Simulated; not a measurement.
Calculated with an electronic-structure code: BaZnSO, settings compared

The input file (plane waves):

```yaml
crystal:
  lattice:
    - [1.97012471, 6.39192813, 0.0]
    - [1.97012471, -6.39192813, 0.0]
    - [0.0, 0.0, -6.08406973]
  atoms:
    - { symbol: Ba, position: [0.39205, 0.60795, 0.75] }
    - { symbol: Ba, position: [0.60795, 0.39205, 0.25] }
    - { symbol: Zn, position: [0.09778, 0.90222, 0.75] }
    - { symbol: Zn, position: [0.90222, 0.09778, 0.25] }
    - { symbol: S, position: [0.69394, 0.30606, 0.75] }
    - { symbol: S, position: [0.30606, 0.69394, 0.25] }
    - { symbol: O, position: [0.0, 0.0, 0.0] }
    - { symbol: O, position: [0.0, 0.0, 0.5] }
  symmetry: { tolerance: 0.0003 }
kpoints:
  mp_grid: { grid: [5, 5, 3], shift: [0, 0, 0] }
magnetization:
  spin_polarized: false
scf:
  occupations: { method: fermi_dirac }
hamiltonian:
  pseudopotentials: { kind: paw }
  xc: r2scan
basis:
  ecutwfc: 500
output:
  forces: true
  stress: true
  eigenvalues: true
  write_density: true
  write_potential: true
  elf: true
  volumetric_format: npy
```

Launch command:

```bash
dft run input.yaml --threads 1 --pin off --max-ram 2560MiB --backend cpu --events-out ev --progress --plain --runs-dir out
```

Origin of the cell: a database entry, scaled a little.

The smearing width isn't typed, so it takes its default of 0.1 eV.

Output of this run (shortened):

```
Pseudopotentials: kind: paw
Pseudopotential: Ba, paw, valence charge 10, recommended cutoff 500 eV (meta_gga), Ba.paw
Pseudopotential: Zn, paw, valence charge 12, recommended cutoff 500 eV (meta_gga), Zn.paw
Pseudopotential: S, paw, valence charge 6, recommended cutoff 500 eV (meta_gga), S.paw
Pseudopotential: O, paw, valence charge 6, recommended cutoff 500 eV (meta_gga), O.paw
Functional definition: r2SCAN
  exchange = r2scan_x(k0 = k0, k1 = k1, a1 = a1)
  correlation = r2scan_c
Crystal: 8 atoms, lattice volume = 153.232 Å³
Basis set: ecut = 500 eV, 3899 PW (Γ), exchange–correlation on 200×200×180 points (64 copies of the dense FFT grid, shifted against one another)
Bands: 42, of which v1, the nominal top of the filled ones, is band 34 counted from 1 (33 counted from 0)
[… 15 lines left out …]
Initial density: superposition of atomic densities (neutral atoms: chi_scale 0, normalization atom), corrected by the library's trained network
Functional: x = r2scan, c = r2scan; τ floored in thin density (d = 2e-4 eV/Å³)
SCF iter   1: F=—  HF=-21540.128809 eV  Δρ=1.26e-2  dr2=1.79e-1  dr2_τ=1.26e-1
SCF iter   2: F=—  HF=-21540.278496 eV  Δρ=3.56e-3  dr2=1.55e-2  dr2_τ=2.51e-3  defer=38
SCF iter   3: F=—  HF=-21540.273263 eV  Δρ=3.01e-3  dr2=8.84e-3  dr2_τ=3.53e-4  defer=38
SCF iter   4: F=—  HF=-21540.271304 eV  Δρ=5.60e-4  dr2=5.16e-4  dr2_τ=1.19e-4  defer=38
SCF iter   5: F=—  HF=-21540.271250 eV  Δρ=2.83e-4  dr2=8.29e-5  dr2_τ=9.77e-6  defer=38
SCF iter   6: F=—  HF=-21540.271306 eV  Δρ=8.71e-5  dr2=1.42e-5  dr2_τ=9.65e-7  defer=38
SCF iter   7: F=—  HF=-21540.271304 eV  Δρ=1.33e-5  dr2=2.59e-7  dr2_τ=2.45e-8  defer=38
SCF iter   8: F=-21540.271305 eV  HF=-21540.271305 eV  Δρ=5.74e-6  dr2=4.13e-8  dr2_τ=2.16e-9
SCF 1 converged in 8 iterations: F = -21540.271305 eV  dr2 = 4.13e-8
SCF converged after 8 iterations
Free energy (F): -21540.271305 eV
Harris-Foulkes:  -21540.271305 eV  (|F-HF|=1.13e-8)
Internal energy: -21540.271304 eV  (E = F + TS)
E sigma→0 (E₀):  -21540.271305 eV
Entropy (-TS):   -0.000000 eV (-0.000 meV/atom)
Fermi energy:    9.466220 eV
--- Per-component energies (eV) ---
  E_band       = 10.700473
  E_kinetic    = 1169.616425
  E_local      = -5615.920039  (includes V_loc(G=0)·N_el)
  E_nonlocal   = 1502.709480
  E_hartree    = 2350.015487
  E_xc         = -897.511812
  E_vxc        = -809.366316  (∫ρ·V_xc dr)
  E_paw        = -15744.513684  (= ΣΔE_a)
  E_vpaw       = -979.063403  (= ΣTr[D̂ρ^β])
  E_aug_tail   = 0.001871  (compensation charges beyond the density's cutoff)
  E_vtau       = 42.699484  (kinetic-family band-sum trace: ∫τ·v_τ [+ j·A + Jᵃ·Aᵃ] dr)
  E_ewald      = -4304.161211
  E_core_change = -0.507821  (= ΣΔE_core)
  E_smearing   = -0.000000  (= −TS)
  Σ components = -21540.271305   (vs F -21540.271305, Δ=0.00e0)
--- Forces (eV/Å), atoms counted from 1 ---
  atom   1  Ba     0.000000     0.053375     0.000000
[… 2 lines left out …]
  atom   4  Zn     0.000000    -0.054932    -0.000000
  atom   5  S      0.000000    -0.087656    -0.000000
  atom   6  S      0.000000     0.087656     0.000000
  atom   7  O     -0.000000     0.000000     0.000000
  atom   8  O      0.000000     0.000000     0.000000
  max |Σ_I F_I| component: 1.39e-17 eV/Å
--- Stress (GPa, compression-positive) ---
        1.073886      -0.000000      -0.000000
       -0.000000       1.368443       0.000000
       -0.000000       0.000000       1.417942
  P = ⅓ Tr σ = 1.2868 GPa (12.868 kbar)
```

The same input was run again with these changes:

1. `scf.lower_state_search` default → standard
2. `basis.ecutwfc` 500 → "300 eV"; `scf.initial_density.chi_scale` default → 0.1
3. `scf.mixing.preconditioner` default → ldos
4. `scf.mixing` default → { algorithm: broyden, beta: 0.95, ndim: 1, preconditioner: none }; `scf.max_iter` default → 75

```csv
run,end,SCF iterations,P (GPa),max force component (eV/Å),moment (μB),ΔE(σ→0) (meV/atom)
base,converged,8,1.29,0.088,–,0
1,converged,8,1.29,0.088,–,0.00
2,converged,10,1.27,0.075,–,133.45
3,converged,8,1.29,0.088,–,0.00
4,converged,38,1.29,0.088,–,0.00
```

Energies are compared only where functional, datasets, charge and starting cell are the same.

Not properties of the system: run 2 (too coarse or loose: `basis.ecutwfc` = "300 eV").

Run 2: the cutoff lies below the datasets' advice.

The base run took 18 s of wall time on 1 CPU thread(s) of a shared host, from the program's own first density.
